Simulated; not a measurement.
## AgPt$_{3}$ (Pm-3m)

Level of theory: DFT PBE, scalar-relativistic, plane waves, PAW.

Settings: cutoff 420 eV, Γ-centred mesh 10×10×10 on the computed 4-atom cell, Gaussian smearing of 0.10 eV; no spin polarisation.

The structure is relaxed at this level of theory with its symmetry kept. Whether it is the stable form of this composition wasn't checked.

```cif
data_structure
_symmetry_space_group_name_H-M 'P 1'
_symmetry_Int_Tables_number 1
_cell_length_a 3.9995
_cell_length_b 3.9995
_cell_length_c 3.9995
_cell_angle_alpha 90.000
_cell_angle_beta 90.000
_cell_angle_gamma 90.000
_cell_volume 63.98
loop_
_atom_site_label
_atom_site_type_symbol
_atom_site_fract_x
_atom_site_fract_y
_atom_site_fract_z
_atom_site_occupancy
Ag1 Ag 0.00000 0.00000 0.00000 1
Pt1 Pt 0.00000 0.50000 0.50000 1
Pt2 Pt 0.50000 0.00000 0.50000 1
Pt3 Pt 0.50000 0.50000 0.00000 1
```

**Question.** Formation energy from the elements' standard states (uncorrected)?

**Answer.** +0.033 eV/atom.

**Question.** Density of states at the Fermi level?

**Answer.** 4.99 states/eV per cell.

**Question.** Löwdin character within 0.5 eV of the Fermi level?

**Answer.** Pt 5d 83 %, Pt 6s 7 %.

**Question.** Bulk modulus?

**Answer.** 202 GPa.

**Question.** Its pressure derivative?

**Answer.** 5.5.

**Question.** Bader charges (e)?

**Answer.** Ag (1 in the cell) 0.31, Pt (3 in the cell) -0.10.

Spin-orbit coupling is left out, which matters for the bands of heavy elements.

Cost: 9 runs of about 2.3 core-minutes in all, on Arm Neoverse V1 (shared hosts).